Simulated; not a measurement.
PbSe with Te replacing Se: Gradients around a point defect

Defect: Te replacing Se, neutral cell, 54 atoms; a supercell of PbSe (rock salt type, Fm-3m) built from a structure deposited in the COD, with the ions relaxed around the defect (PBE).

Space group Fm-3m (No. 225); a = 18.3639 Å.

| site | Wyckoff | site symmetry | x | y | z |
| --- | --- | --- | --- | --- | --- |
| Pb1 | 32f | .3m | 0.3333 | 0.8333 | 0.8333 |
| Pb2 | 24e | 4m.m | 0.5000 | 0.0000 | 0.8284 |
| Pb6 | 48h | m.m2 | 0.8332 | 0.1668 | 0.0000 |
| Pb27 | 4a | m-3m | 0.0000 | 0.5000 | 0.5000 |
| Te | 4b | m-3m | 0.5000 | 0.0000 | 0.0000 |
| Se29 | 48i | m.m2 | 0.6669 | 0.1669 | 0.0000 |
| Se32 | 32f | .3m | 0.8333 | 0.1667 | 0.1667 |
| Se42 | 24e | 4m.m | 0.0000 | 0.5000 | 0.3353 |

One atom of each set is listed; the run and its k-mesh use a cell of 54 atoms with edges of 12.99, 12.99, 12.99 Å.

Computed with an electronic-structure code: DFT, PBE, plane waves and PAW, scalar-relativistic, 420 eV cutoff, Γ-centred 2×2×2 k-points, Fermi–Dirac smearing 0.01 eV.

V_zz is the principal component of the electric field gradient with the largest magnitude, and η = (V_xx − V_yy)/V_zz.

(1) What gradients do the nuclei at and around the defect feel?

## Answers

(1) The run is not spin-polarised.

```tsv
site	atoms alike	distance (Å)	V_zz (10²¹ V/m²)	η
Te	1	0.00	0.00	–
Pb2	6	3.15	-8.73	0.00
Se29	12	4.33	1.12	0.86
Pb1	8	5.30	0.094	0.00
Se42	6	6.16	0.24	0.00
Pb6	12	6.84	-0.37	0.23
Se32	8	7.50	-0.15	0.00
Pb27	1	9.18	0.00	–
```

In the pure host every site is cubic and has no gradient, so all of these come from the defect and its images.

The impurity has 6 Pb at 3.15 Å.

The defect repeats with the cell of 54 atoms, so it feels its images. Pb6, Se32 and Pb27 lie about as near to a second image as to the first, so V_zz and η there (zeros too) aren't those beside a lone defect. The relaxation keeps the site symmetry m-3m of the start, so the impurity can't leave its site; a start off the site could end lower. Spin–orbit coupling is left out, which by the program's warning shifts gradients at and beside heavy atoms such as Pb by some per cent, and by up to a factor of two. With a gap of 0.3 eV on this mesh, small gradients can still move by 0.1 × 10²¹ V/m² or more as the k-mesh gets denser. Where η is near 1 the sign of V_zz means little.

The run behind this (54 atoms in its input) took 4.8 min of wall time on 4 threads of Arm Neoverse V2, with a peak memory of 7.7 GiB. Command: `dft run input.yaml --threads 4 --pin off --max-ram 10240MiB --backend cpu --events-out ev --progress --plain --runs-dir out`. The machine was shared with other jobs. The program was a development build.
